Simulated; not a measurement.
Runs of the program on LaTe. Symmetry: Fm-3m, No. 225, cubic system. The conventional cell has a = 6.436 Å, b = 6.436 Å, c = 6.436 Å, α = 90.00°, β = 90.00°, γ = 90.00°. La (site symmetry m-3m) has 6 Te at 3.22 Å as nearest neighbours. Te (site symmetry m-3m) is surrounded by 6 La at 3.22 Å.

| task | level | spin | cell | k mesh | smearing | points for each segment of the path | gap on the mesh (eV) | pressure (GPa) |
| --- | --- | --- | --- | --- | --- | --- | --- | --- |
| band structure | PBEsol | SOC, no magnetisation | as given | 5 × 5 × 5 | fermi-dirac 0.05 eV | 14 | none | -1.3 |
| relaxation of cell and atoms | RPBE | off | relaxed | 7 × 7 × 7 | fermi-dirac 0.05 eV | - | none | 0.0 |
| single point | PBE | off | as given | 7 × 7 × 7 | gaussian 0.012 eV | - | none | (a) |
| band structure | BLYP | off | as given | 7 × 7 × 7 | fermi-dirac 0.05 eV | 14 | none | 5.0 |
| band structure | revPBE | off | as given | 7 × 7 × 7 | fermi-dirac 0.05 eV | 14 | none | 2.5 |

Alike in all rows: potentials or basis built-in PAW; cutoff (eV) 420.

**Question.** Estimate the missing entries.

**Answer.** (a) 1.4.

Caveats: the PAW data sets come from PBE, with cores solved anew for the run's functional, which leaves a small shift of forces and pressure (some runs); spin-orbit coupling is left out, which moves the levels of the heavy elements (some runs); the plane-wave basis is chosen anew once the cell has moved, so the energies of steps on either side of that aren't comparable (some runs).

A k mesh can miss the band edges, and rows without SOC leave out spin-orbit coupling on La, Te.

A gap of «none» marks a metal or a gap under the smearing width.

Wall-clock times with 2 atoms in the input: PBE single point, 0.99 s; BLYP band structure, 2.2 s; revPBE band structure, 2.2 s; RPBE cell relaxation, 4.2 s; PBEsol band structure with spin-orbit coupling, 34 s. They ran on 2 threads of Arm Neoverse V2. Launch command: `dft run input.yaml --threads 2 --pin off --max-ram 5632MiB --backend cpu --events-out ev --progress --plain --runs-dir out`. This isn't a like-for-like benchmark. The hosts were shared, and the program was a development build.
